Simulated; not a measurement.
## Zr₄CdP₆O₂₄: ¹⁷O NMR of the central transition

Cell: a computed structure from the Materials Project (it need not be an observed phase).

Space group R-3:H (No. 148); a = 8.8898, c = 22.1949 Å, γ = 120.00°.

| site | Wyckoff | site symmetry | x | y | z |
| --- | --- | --- | --- | --- | --- |
| Zr1 | 6c | 3. | 0.0000 | 0.0000 | 0.8641 |
| Zr3 | 6c | 3. | 0.0000 | 0.0000 | 0.3520 |
| Cd | 3b | -3. | 0.0000 | 0.0000 | 0.5000 |
| P | 18f | 1 | 0.6269 | 0.9493 | 0.4203 |
| O12 | 18f | 1 | 0.5344 | 0.8442 | 0.4756 |
| O18 | 18f | 1 | 0.1859 | 0.9891 | 0.3037 |
| O24 | 18f | 1 | 0.3582 | 0.8732 | 0.5801 |
| O30 | 18f | 1 | 0.0268 | 0.8390 | 0.4194 |

One atom of each set is listed; the run and its k-mesh use a cell of 35 atoms with edges of 9.00, 9.00, 9.00 Å.

All values are calculated (DFT, PBE, plane waves and PAW, scalar-relativistic, 420 eV cutoff, Γ-centred 3×3×3 k-points, Fermi–Dirac smearing 0.02 eV), not measured.

¹⁷O has I = 5/2 and Q = -25.58 mb (Pyykkö 2018); at 9.4 T its Larmor frequency is ν₀ = 54.3 MHz. Only the quadrupole interaction is simulated: positions count from each site's isotropic chemical shift, and J coupling is left out, as are shift anisotropy and dipolar coupling, which fast spinning averages.

Q: What does the ¹⁷O spectrum (fast magic-angle spinning) show for each site?

A: 

| site | first shell | C_Q (MHz) | η | P_Q (MHz) | δ_QIS (ppm) | breadth (kHz) |
| --- | --- | --- | --- | --- | --- | --- |
| O12 | 1 P at 1.51 Å, 1 Zr at 2.09 Å, angle 160° | -5.59 | 0.08 | 5.60 | -63.9 | 7.62 |
| O18 | 1 P at 1.54 Å, 1 Zr at 2.01 Å, angle 156° | -5.58 | 0.02 | 5.58 | -63.3 | 7.41 |
| O24 | 1 P at 1.52 Å, 1 Zr at 2.05 Å, angle 147° | -5.41 | 0.07 | 5.41 | -59.6 | 7.09 |
| O30 | 1 P at 1.55 Å, 1 Zr at 2.16 Å, 1 Cd at 2.38 Å | -5.55 | 0.62 | 5.89 | -70.8 | 8.88 |

δ_QIS = −(ν_Q²/30ν₀²)[I(I+1) − 3/4](1 + η²/3) × 10⁶ ppm with ν_Q = 3|C_Q|/[2I(2I−1)]; it falls as 1/B₀² in ppm, and the breadth as 1/B₀ in kHz.

At O12, O18 and O24 V_zz points along the shorter of its two bonds, to P (within 4°) in each case. At O30 V_zz points along its shortest bond, to P (within 4°).

At this cell the PBE pressure is 5 GPa, so with PBE the cell would grow if it were relaxed. The entry's cell may itself be off. The largest force is 0.8 eV/Å, so the atoms aren't at the calculated equilibrium and relaxing them would move these values. Without spin–orbit coupling (the program notes it for Cd and Zr) the gradients can shift by some per cent, and by up to a factor of two, as the program warns.

The run behind this (35 atoms in its input) took 62 s on one thread of Arm Neoverse V2. The command was `dft run input.yaml --threads 1 --pin off --max-ram 2560MiB --backend cpu --events-out ev --progress --plain --runs-dir out`. The host was shared, so the time is rough. The program was a development build.
